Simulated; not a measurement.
A sound run on ScCu (Pm-3m), total moment held at 2.8 μB (DFT, PBEsol, PAW with the program's default frozen-core files, scalar-relativistic):

```yaml
crystal:
  lattice:
    - [3.256, 0.0, 0.0]
    - [0.0, 3.256, 0.0]
    - [0.0, 0.0, 3.256]
  atoms:
    - { symbol: Sc, position: [0.5, 0.5, 0.5], spin: 1.4 }
    - { symbol: Cu, position: [0.0, 0.0, 0.0], spin: 1.4 }
magnetization:
  spin_polarized: true
  initial_magnetization: 2.8
  spin_locking: { lock_magnetization: hard }
kpoints:
  mp_grid: { grid: [12, 12, 12] }
scf:
  occupations: { method: fermi_dirac, width: 0.05 }
  lower_state_search: "off"
hamiltonian:
  xc: pbesol
  pseudopotentials: { kind: paw }
output:
  forces: true
  stress: true
  eigenvalues: true
```

It converged in 12 iterations. Site moments (μB): Sc1 1.08, Cu2 0.64. Cell moment 2.80 μB. Pressure 3.07 GPa.

The input is then changed, output keys apart:

```diff
+  mixing: { preconditioner: kerker }
```

What does the program do with it?

The calculation finished and met its thresholds. Free energy -8698.6856 eV against -8698.6856 eV, cell moment 2.80 μB, pressure 3.07 GPa. The change did no harm here: the energy is that of the sound run to 1 meV per atom.
```
Warning: output.stress: scf.convergence.dr2_threshold = 1e-7 eV (the SCF's general default) is looser than the 2e-10 eV advised for a printed stress (1e-10 eV for each atom of the cell: 2). What an SCF threshold leaves in a stress goes as its square root, and in the free energy as the threshold itself, and one threshold admits the most on a small cell: of the crystals measured, under no hybrid fun …
Engine: dft
Pseudopotentials: kind: paw
Pseudopotential: Sc, paw, valence charge 11, recommended cutoff 420 eV (normal), Sc.paw
Pseudopotential: Cu, paw, valence charge 19, recommended cutoff 420 eV (normal), Cu.paw
Functional definition: PBEsol
  exchange = pbesol_x
  correlation = pbesol_c
Crystal: 2 atoms, lattice volume = 34.519 Å³
Basis set: ecut = 420 eV, 691 PW (Γ), exchange–correlation on 48×48×48 points (8 copies of the dense FFT grid, shifted against one another)
Bands: 21, of which v1, the nominal top of the filled ones, is band 15 counted from 1 (14 counted from 0)
Symmetry: 48 space group operations
Space group: Pm-3m (ITA 221), of the structure as read, at distance tolerance 3.3e-5 Å
Magnetic group: BNS 221.92 (UNI 1594), of the structure as read, at distance tolerance 3.3e-5 Å
k-points: 84 of 1728
Non-local potential: Sc, projectors of the file, l = 0: 3, l = 1: 2, l = 2: 3, l = 3: 1
Non-local potential: Cu, projectors of the file, l = 0: 3, l = 1: 2, l = 2: 3, l = 3: 1
PAW form: soft (Blöchl's): semilocal exchange-correlation on the pseudo side does not see the compensation charge
[...]
  E_smearing   = -0.011511  (= −TS)
  E_closure    = -0.000000  (closes the sum)
  Σ components = -8698.685576   (vs F -8698.685576, Δ=0.00e0)
--- Forces (eV/Å), atoms counted from 1 ---
  atom   1  Sc     0.00000000     0.00000000     0.00000000
  atom   2  Cu    -0.00000000     0.00000000    -0.00000000
  max |Σ_I F_I| component: 3.56e-29 eV/Å
--- Stress (GPa, compression-positive) ---
        3.071053       0.000000       0.000000
       -0.000000       3.071053       0.000000
        0.000000       0.000000       3.071053
  P = ⅓ Tr σ = 3.0711 GPa (30.711 kbar)
--- Band table (eV; the first three rows and the last of 168) ---
  k-point 0 ↑: bands = ["-100.5958", "-58.1160", "-58.1160", "-58.1160", "-36.1734", "-14.8637", "-14.8637", "-14.8637", "4.6906", "8.1014", "8.1014", "9.1032", "9.1032", "9.1032", "12.9430", "12.9430", "16.1536", "16.1536", "16.1536", "18.5747", "18.5747"]
  k-point 1 ↑: bands = ["-100.5958", "-58.1161", "-58.1159", "-58.1159", "-36.1718", "-14.8822", "-14.8622", "-14.8622", "4.8051", "8.1256", "8.1317", "9.0943", "9.0943", "9.1093", "12.9143", "12.9332", "15.8772", "15.8772", "16.1484", "18.1239", "18.9557"]
  k-point 2 ↑: bands = ["-100.5958", "-58.1166", "-58.1159", "-58.1159", "-36.1672", "-14.9327", "-14.8581", "-14.8581", "5.1417", "8.1931", "8.2140", "9.0702", "9.0702", "9.1259", "12.7403", "12.9053", "15.3345", "15.3345", "16.1343", "17.2895", "19.8164"]
  k-point 83 ↓: bands = ["-100.2929", "-57.8158", "-57.8158", "-57.8158", "-35.2367", "-14.1380", "-14.1380", "-14.1380", "9.0017", "9.0017", "9.0017", "9.8081", "9.8081", "12.0229", "12.0229", "12.0229", "15.7200", "18.0399", "18.0399", "19.8826", "19.8826"]
```

Timing: two timed runs behind this (inputs of 2 atoms) took 9.8 s of wall time each, on one thread of Arm Neoverse V1. Launch command: `dft run input.yaml --threads 1 --pin off --max-ram 3072MiB --backend cpu --events-out ev --progress --plain --runs-dir out`. The hosts were shared with other jobs. The program was a development build.
